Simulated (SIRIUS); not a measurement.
# AlAs (Fm-3m) in SIRIUS: reference runs

How does AlAs come out in PBE? The cell is run as given.

All numbers are computed with SIRIUS 7.12.0; they aren't measurements. Logs are shortened: lines on timing, memory, paths and dates and some standing lists are left out, and cuts for length are marked. The log counts tension as positive stress, the text compression.

**1. The structure**

It takes space group Fm-3m (No. 225, cubic). Conventional cell: a = 5.297 Å, b = 5.297 Å, c = 5.297 Å, α = 90.00°, β = 90.00°, γ = 90.00°. As (site symmetry m-3m) has 6 Al at 2.65 Å as nearest neighbours. Around Al (site symmetry m-3m) lie 6 As at 2.65 Å.

Measurements of this composition are mostly on another form, of space group No. 216.

**2. Single point, PBE**

File sirius.json:

```json
{
  "control": {
    "processing_unit": "cpu",
    "std_evp_solver_name": "lapack",
    "gen_evp_solver_name": "lapack",
    "verbosity": 2,
    "print_forces": true,
    "ortho_rf": true,
    "use_second_variation": true,
    "rmt_max": 3.0,
    "num_bands_to_print": 24,
    "save_wf": true
  },
  "parameters": {
    "electronic_structure_method": "full_potential_lapwlo",
    "xc_functionals": ["XC_GGA_X_PBE", "XC_GGA_C_PBE"],
    "core_relativity": "dirac",
    "valence_relativity": "iora",
    "num_fv_states": 24,
    "smearing": "fermi_dirac",
    "smearing_width": 0.0018374661,
    "pw_cutoff": 20,
    "gk_cutoff": 3.5,
    "lmax_apw": 10,
    "lmax_rho": 8,
    "lmax_pot": 8,
    "num_mag_dims": 0,
    "auto_rmt": 0,
    "ngridk": [9, 9, 9],
    "shiftk": [0, 0, 0],
    "num_dft_iter": 80,
    "energy_tol": 1e-07,
    "density_tol": 1e-05,
    "use_symmetry": true
  },
  "settings": {"tol_ne": 1e-10},
  "iterative_solver": {"type": "exact"},
  "mixer": {"type": "anderson", "beta": 0.5, "max_history": 8},
  "unit_cell": {
    "lattice_vectors": [[0.0, 5.0048564931, 5.0048564931], [5.0048564931, 0.0, 5.0048564931], [5.0048564931, 5.0048564931, 0.0]],
    "atom_types": ["Al", "As"],
    "atom_files": {"Al": "Al.json", "As": "As.json"},
    "atoms": {"Al": [[0.5, 0.5, 0.5]], "As": [[0.0, 0.0, 0.0]]}
  }
}
```

File Al.json:

```json
{
  "name": "aluminium",
  "symbol": "Al",
  "number": 13,
  "mass": 26.9815386,
  "rmin": 1e-06,
  "rmt": 2.29,
  "nrmt": 800,
  "rinf": 20.43,
  "core": "1s",
  "valence": [
    {"basis": [{"enu": 0.05, "dme": 0, "n": 0, "auto": 0}, {"enu": 0.05, "dme": 1, "n": 0, "auto": 0}]},
    {"l": 0, "n": 1, "basis": [{"enu": 0.1073, "dme": 0, "n": 0, "auto": 0}]},
    {"l": 1, "n": 2, "basis": [{"enu": 0.15, "dme": 0, "n": 0, "auto": 0}]},
    {"l": 2, "n": 3, "basis": [{"enu": 0.15, "dme": 0, "n": 0, "auto": 0}]},
    {"l": 3, "n": 4, "basis": [{"enu": 0.15, "dme": 0, "n": 0, "auto": 0}]}
  ],
  "lo": [
    {
      "l": 0,
      "basis": [{"enu": 0.1073, "dme": 0, "n": 0, "auto": 0}, {"enu": 0.1073, "dme": 1, "n": 0, "auto": 0}]
    },
    {
      "l": 0,
      "basis": [{"enu": -3.695, "dme": 0, "n": 2, "auto": 1}, {"enu": -3.695, "dme": 1, "n": 2, "auto": 1}]
    },
    {
      "l": 0,
      "basis": [{"enu": -3.695, "dme": 1, "n": 2, "auto": 1}, {"enu": 0.1073, "dme": 0, "n": 0, "auto": 0}]
    },
    {
      "l": 0,
      "basis": [{"enu": 0.1073, "dme": 0, "n": 0, "auto": 0}, {"enu": 3.1584, "dme": 0, "n": 0, "auto": 0}]
    },
    {"l": 1, "basis": [{"enu": 0.15, "dme": 0, "n": 0, "auto": 0}, {"enu": 0.15, "dme": 1, "n": 0, "auto": 0}]},
    {
      "l": 1,
      "basis": [{"enu": -2.3097, "dme": 0, "n": 2, "auto": 1}, {"enu": -2.3097, "dme": 1, "n": 2, "auto": 1}]
    },
    {
      "l": 1,
      "basis": [{"enu": -2.3097, "dme": 1, "n": 2, "auto": 1}, {"enu": 0.15, "dme": 0, "n": 0, "auto": 0}]
    },
    {"l": 1, "basis": [{"enu": 0.15, "dme": 0, "n": 0, "auto": 0}, {"enu": 3.6587, "dme": 0, "n": 0, "auto": 0}]},
    {"l": 2, "basis": [{"enu": 0.15, "dme": 0, "n": 0, "auto": 0}, {"enu": 0.15, "dme": 1, "n": 0, "auto": 0}]},
    {"l": 2, "basis": [{"enu": 0.15, "dme": 1, "n": 0, "auto": 0}, {"enu": 0.15, "dme": 2, "n": 0, "auto": 0}]},
    {"l": 2, "basis": [{"enu": 0.15, "dme": 0, "n": 0, "auto": 0}, {"enu": 3.1248, "dme": 0, "n": 0, "auto": 0}]},
    {"l": 3, "basis": [{"enu": 0.15, "dme": 0, "n": 0, "auto": 0}, {"enu": 0.15, "dme": 1, "n": 0, "auto": 0}]}
  ],
  "free_atom": [... radial grid and density of the free atom, the start of the SCF ...]
}
```

File As.json:

```json
{
  "name": "arsenic",
  "symbol": "As",
  "number": 33,
  "mass": 74.9216,
  "rmin": 1e-06,
  "rmt": 2.4,
  "nrmt": 800,
  "rinf": 15.07,
  "core": "1s2s2p",
  "valence": [
    {"basis": [{"enu": 0.05, "dme": 0, "n": 0, "auto": 0}, {"enu": 0.05, "dme": 1, "n": 0, "auto": 0}]},
    {"l": 0, "n": 1, "basis": [{"enu": 0.0286, "dme": 0, "n": 0, "auto": 0}]},
    {"l": 1, "n": 2, "basis": [{"enu": 0.15, "dme": 0, "n": 0, "auto": 0}]},
    {"l": 2, "n": 3, "basis": [{"enu": 0.15, "dme": 0, "n": 0, "auto": 0}]},
    {"l": 3, "n": 4, "basis": [{"enu": 0.15, "dme": 0, "n": 0, "auto": 0}]}
  ],
  "lo": [
    {
      "l": 0,
      "basis": [{"enu": 0.0286, "dme": 0, "n": 0, "auto": 0}, {"enu": 0.0286, "dme": 1, "n": 0, "auto": 0}]
    },
    {
      "l": 0,
      "basis": [{"enu": 0.0286, "dme": 1, "n": 0, "auto": 0}, {"enu": 0.0286, "dme": 2, "n": 0, "auto": 0}]
    },
    {
      "l": 0,
      "basis": [{"enu": -6.6008, "dme": 0, "n": 3, "auto": 1}, {"enu": -6.6008, "dme": 1, "n": 3, "auto": 1}]
    },
    {
      "l": 0,
      "basis": [{"enu": 0.0286, "dme": 0, "n": 0, "auto": 0}, {"enu": 2.1119, "dme": 0, "n": 0, "auto": 0}]
    },
    {"l": 1, "basis": [{"enu": 0.15, "dme": 0, "n": 0, "auto": 0}, {"enu": 0.15, "dme": 1, "n": 0, "auto": 0}]},
    {
      "l": 1,
      "basis": [{"enu": -4.5509, "dme": 0, "n": 3, "auto": 1}, {"enu": -4.5509, "dme": 1, "n": 3, "auto": 1}]
    },
    {
      "l": 1,
      "basis": [{"enu": -4.5509, "dme": 1, "n": 3, "auto": 1}, {"enu": 0.15, "dme": 0, "n": 0, "auto": 0}]
    },
    {"l": 1, "basis": [{"enu": 0.15, "dme": 0, "n": 0, "auto": 0}, {"enu": 3.3444, "dme": 0, "n": 0, "auto": 0}]},
    {"l": 2, "basis": [{"enu": 0.15, "dme": 0, "n": 0, "auto": 0}, {"enu": 0.15, "dme": 1, "n": 0, "auto": 0}]},
    {
      "l": 2,
      "basis": [{"enu": -1.1585, "dme": 0, "n": 3, "auto": 1}, {"enu": -1.1585, "dme": 1, "n": 3, "auto": 1}]
    },
    {
      "l": 2,
      "basis": [{"enu": -1.1585, "dme": 1, "n": 3, "auto": 1}, {"enu": 0.15, "dme": 0, "n": 0, "auto": 0}]
    },
    {"l": 2, "basis": [{"enu": 0.15, "dme": 0, "n": 0, "auto": 0}, {"enu": 3.7611, "dme": 0, "n": 0, "auto": 0}]},
    {"l": 3, "basis": [{"enu": 0.15, "dme": 0, "n": 0, "auto": 0}, {"enu": 0.15, "dme": 1, "n": 0, "auto": 0}]},
    {"l": 3, "basis": [{"enu": 0.15, "dme": 0, "n": 0, "auto": 0}, {"enu": 3.1708, "dme": 0, "n": 0, "auto": 0}]}
  ],
  "free_atom": [... radial grid and density of the free atom, the start of the SCF ...]
}
```

File sirius_start.json:

```json
{
  "control": {
    "processing_unit": "cpu",
    "std_evp_solver_name": "lapack",
    "gen_evp_solver_name": "lapack",
    "verbosity": 1,
    "print_forces": false,
    "ortho_rf": true,
    "use_second_variation": true,
    "rmt_max": 3.0,
    "num_bands_to_print": 24,
    "save_wf": false
  },
  "parameters": {
    "electronic_structure_method": "full_potential_lapwlo",
    "xc_functionals": ["XC_LDA_X", "XC_LDA_C_PW"],
    "core_relativity": "dirac",
    "valence_relativity": "iora",
    "num_fv_states": 24,
    "smearing": "fermi_dirac",
    "smearing_width": 0.0055123983,
    "pw_cutoff": 20,
    "gk_cutoff": 2.8,
    "lmax_apw": 10,
    "lmax_rho": 8,
    "lmax_pot": 8,
    "num_mag_dims": 0,
    "auto_rmt": 0,
    "ngridk": [4, 4, 4],
    "shiftk": [0, 0, 0],
    "num_dft_iter": 30,
    "energy_tol": 0.01,
    "density_tol": 0.05,
    "use_symmetry": true
  },
  "settings": {"tol_ne": 1e-10},
  "iterative_solver": {"type": "exact"},
  "mixer": {"type": "anderson", "beta": 0.5, "max_history": 8},
  "unit_cell": {
    "lattice_vectors": [[0.0, 5.0048564931, 5.0048564931], [5.0048564931, 0.0, 5.0048564931], [5.0048564931, 5.0048564931, 0.0]],
    "atom_types": ["Al", "As"],
    "atom_files": {"Al": "Al.json", "As": "As.json"},
    "atoms": {"Al": [[0.5, 0.5, 0.5]], "As": [[0.0, 0.0, 0.0]]}
  }
}
```

Potentials or basis: all-electron FP-LAPW, apw+lo standard.

Command:

```
OMP_NUM_THREADS=1 sirius.scf --input=sirius_start.json --output=start.json
OMP_NUM_THREADS=1 sirius.scf --input=sirius.json --output=output.json --task=1
```

Output:

```text
[info] SIRIUS version : 7.12.0
[info] number of MPI ranks           : 1
[info] MPI grid                      : 1 1
[info] maximum number of OMP threads : 1
[fft] FFT context for density and potential
[fft] =====================================
[fft]   plane wave cutoff                     : 20
[fft]   grid size                             : 48 48 48   total : 110592
[fft]   grid limits                           : -23 24   -23 24   -23 24
[fft]   number of G-vectors within the cutoff : 33823
[fft]   number of G-shells                    : 911
[fft] FFT context for coarse grid
[fft] =====================================
[fft]   plane wave cutoff                     : 7
[fft]   grid size                             : 18 18 18   total : 5832
[fft]   grid limits                           : -8 9   -8 9   -8 9
[fft]   number of G-vectors within the cutoff : 1459
[fft]   number of G-shells                    : 59
[unit cell] lattice vectors
[unit cell]   a1 :       0.0000000000      5.0048564931      5.0048564931
[unit cell]   a2 :       5.0048564931      0.0000000000      5.0048564931
[unit cell]   a3 :       5.0048564931      5.0048564931      0.0000000000
[unit cell] reciprocal lattice vectors
[unit cell]   b1 :      -0.6277088380      0.6277088380      0.6277088380
[unit cell]   b2 :       0.6277088380     -0.6277088380      0.6277088380
[unit cell]   b3 :       0.6277088380      0.6277088380     -0.6277088380
[unit cell] unit cell volume :       250.72918176 [a.u.^3]
[unit cell] 1/sqrt(omega)    :         0.06315352
[unit cell] MT volume        :       108.20897128 (43.16%)
[unit cell] IT volume        :       142.52021048 (56.84%)
[unit cell] number of atom types : 2
[unit cell] type id : 0 symbol : Al mt_radius :   2.290000 num_atoms : 1
[unit cell] type id : 1 symbol : As mt_radius :   2.400000 num_atoms : 1
[unit cell] total number of atoms : 2
[unit cell] number of symmetry classes : 2
[unit cell] atom id  type id  class id             position                      vector_field
[unit cell] ------------------------------------------------------------------------------------------
[unit cell]      0        0        0      0.50000   0.50000   0.50000      0.00000   0.00000   0.00000
[... 364 lines left out ...]
[diagonalize] ik:   33   -6.555011   -4.473858   -4.473858   -4.473858   -3.582562   -2.166494   -2.166491   -2.166487   -1.057418   -1.057326   -1.056979   -1.056879   -1.056832   -0.141660    0.041251    0.048335    0.115470    0.270441    0.419675    0.458624    0.579695    0.612458    0.683363    0.758517
[diagonalize] ik:   34   -6.555011   -4.473859   -4.473859   -4.473859   -3.582562   -2.166496   -2.166493   -2.166489   -1.057414   -1.057335   -1.056956   -1.056920   -1.056843   -0.142715    0.034080    0.073307    0.085529    0.325113    0.396173    0.460614    0.529287    0.642537    0.648721    0.775173
[generate_core_charge_density] atom class : 0
[generate_core_charge_density]   n,l,k : 1 0 1  energy :         -55.14787673
[generate_core_charge_density] atom class : 1
[generate_core_charge_density]   n,l,k : 1 0 1  energy :        -430.15400759
[generate_core_charge_density]   n,l,k : 2 0 1  energy :         -54.18518837
[generate_core_charge_density]   n,l,k : 2 1 1  energy :         -48.36584307
[generate_core_charge_density]   n,l,k : 2 1 2  energy :         -47.02176108
[find] Total energy                   :   -2503.91990887 (Ha),   -5007.83981775 (Ry)
[find] iteration : 1, RMS (target) : 1.2048e-01 (1.0000e-05) , energy difference (target) : -1.6791e-04 (1.0000e-07)
[find] Total energy                   :   -2503.91986518 (Ha),   -5007.83973036 (Ry)
[find] iteration : 2, RMS (target) : 6.3309e-03 (1.0000e-05) , energy difference (target) : 4.3695e-05 (1.0000e-07)
[find] Total energy                   :   -2503.91988551 (Ha),   -5007.83977101 (Ry)
[... 16 lines left out ...]
[find] valence_eval_sum               :     -70.26735567
[find] core_eval_sum                  :   -1363.69820274
[find] kinetic energy                 :    2553.97920079
[find] enuc                           :   -3028.01305250
[find] <rho|V^{XC}>                   :    -133.17203661
[find] <rho|E^{XC}>                   :    -102.49974506
[find] <mag|B^{XC}>                   :       0.00000000
[find] <rho|V^{H}>                    :   -3854.77272259
[find] smearing (-TS)                 :      -0.00026288
[find] SCF correction                 :       0.00007577
[find] Total energy                   :   -2503.91988230 (Ha),   -5007.83976461 (Ry)
[find] Free energy (E-TS)             :   -2503.92014519 (Ha),   -5007.84029037 (Ry)
[find] band gap (eV)                  :       0.00000000
[find] Efermi                         :       0.23234874
[find] iteration : 6, RMS (target) : 7.0269e-06 (1.0000e-05) , energy difference (target) : -9.5150e-08 (1.0000e-07)
[find] converged after 7 SCF iterations!
[find] Charges and magnetic moments
[find] --------------------------------------------------------------------------------
[find] atom      charge    core leakage
[find] --------------------------------------------------------------------------------
[find]    0   11.287409    0.000000e+00
[find]    1   31.602986    0.000000e+00
[find] total core leakage    : 0.00000000e+00
[find] interstitial charge   : 3.109604
[find] total charge          : 45.999999
[find] Energy
[find] --------------------------------------------------------------------------------
[find] valence_eval_sum               :     -70.26735567
[find] core_eval_sum                  :   -1363.69820274
[find] kinetic energy                 :    2553.97920079
[find] enuc                           :   -3028.01305250
[find] <rho|V^{XC}>                   :    -133.17203661
[find] <rho|E^{XC}>                   :    -102.49974506
[find] <mag|B^{XC}>                   :       0.00000000
[find] <rho|V^{H}>                    :   -3854.77272259
[find] smearing (-TS)                 :      -0.00026288
[find] SCF correction                 :       0.00007577
[find] Total energy                   :   -2503.91988230 (Ha),   -5007.83976461 (Ry)
[find] Free energy (E-TS)             :   -2503.92014519 (Ha),   -5007.84029037 (Ry)
[find] band gap (eV)                  :       0.00000000
[find] Efermi                         :       0.23234874
[ground_state]
[ground_state] ==== total Forces in Ha/bohr =====
[ground_state] atom:    0, force:       0.0000000      0.0000000      0.0000000
[ground_state] atom:    1, force:       0.0000000      0.0000000      0.0000000
[ground_state] ==== contribution from density =====
[ground_state] atom:    0, force:       0.0000000      0.0000000      0.0000000
[ground_state] atom:    1, force:       0.0000000      0.0000000      0.0000000
[ground_state] ==== contribution from Hartree potential =====
[ground_state] atom:    0, force:       0.0000000      0.0000000      0.0000000
[ground_state] atom:    1, force:       0.0000000      0.0000000      0.0000000
[ground_state] ==== contribution from IBS =====
[ground_state] atom:    0, force:       0.0000000      0.0000000      0.0000000
[ground_state] atom:    1, force:       0.0000000      0.0000000      0.0000000
```

It took 33 s on 1 thread of Arm Neoverse V2, shared host; peak memory 0.42 GiB.

Results:

```
Free energy                                       : -68135.1382 eV
Band gap on the k mesh                            : none (metal or under the smearing width)
All electrons inside the program's atomic spheres : As 31.60; Al 11.29 (radii Al 2.29, As 2.4 bohr)
```

Levels at points of the mesh, in eV from the Fermi level:
```
           k point  band 15  band 16  band 17  band 18  band 19  band 20
(0.00, 0.00, 0.00)     0.23     0.23     0.23     1.80     6.06     6.06
```
